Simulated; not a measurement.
Theory: DFT PBE, scalar-relativistic, plane waves, PAW. All cells share a 420 eV cutoff and Γ-centred k meshes spaced at most about 0.3 Å⁻¹ (2π included). No spin polarisation.

These are static total energies at zero pressure.

Compare these two cells of ZnH2O2, each relaxed at this level.

1.

Space group P2_12_12_1 (No. 19). a = 4.884 Å, b = 5.110 Å, c = 8.666 Å, α = 90.00°, β = 90.00°, γ = 90.00°
```json
{"atom": "Zn", "site": "4a", "symmetry": "1", "x": "0.0719", "y": "0.6466", "z": "0.1235"}
{"atom": "H", "site": "4a", "symmetry": "1", "x": "0.2515", "y": "0.1804", "z": "0.1563"}
{"atom": "H", "site": "4a", "symmetry": "1", "x": "0.0322", "y": "0.6375", "z": "0.8441"}
{"atom": "O", "site": "4a", "symmetry": "1", "x": "0.1814", "y": "0.3193", "z": "0.2268"}
{"atom": "O", "site": "4a", "symmetry": "1", "x": "0.8830", "y": "0.6124", "z": "0.9216"}
```

2.

Space group P-3m1 (No. 164). a = 3.245 Å, b = 3.245 Å, c = 4.763 Å, α = 90.00°, β = 90.00°, γ = 120.00°
```tsv
atom	site	symmetry	x	y	z
Zn	1a	-3m.	0.0000	0.0000	0.0000
H	2d	3m.	0.3333	0.6667	0.4211
O	2d	3m.	0.3333	0.6667	0.2170
```

Question: Which form is favoured at zero pressure, and by what margin per atom?

Answer: Cell 1 is lower, by 81 meV/atom. Cell 1 has space group P2_12_12_1 (No. 19), 10.8 Å³/atom and a gap of 3.00 eV on its mesh; cell 2 has space group P-3m1 (No. 164), 8.7 Å³/atom and a gap of 2.34 eV. Counting O atoms around H and Zn (those within 1.25 times the shortest such distance or 1.15 times the sum of covalent radii, 1.27 where that leaves under three), cell 1 has Zn 4, H 1 and cell 2 has Zn 6, H 1. In cell 1, Zn is surrounded by 4 O at 1.97–2.00 Å; H on its first site has 1 O at 1.00 Å; O on its first site has 1 H at 1.00 Å, 1 H at 1.74 Å and 2 Zn at 1.97–2.00 Å; 2 more sites not described. In cell 2, around Zn lie 6 O at 2.14 Å; H is surrounded by 1 O at 0.97 Å; O has 1 H at 0.97 Å and 3 Zn at 2.14 Å. Origin: cell 1, reached from a Materials Project cell; cell 2, reached from a Materials Project cell, among other starts.

Weakly bound directions are ill-defined at this level, which has no dispersion term (P-3m1), and this can change margins and order among such cells. Kohn–Sham gaps at this level usually fall short of measured ones. With hydrogen, zero-point motion can shift such differences by 10 meV/atom or more.
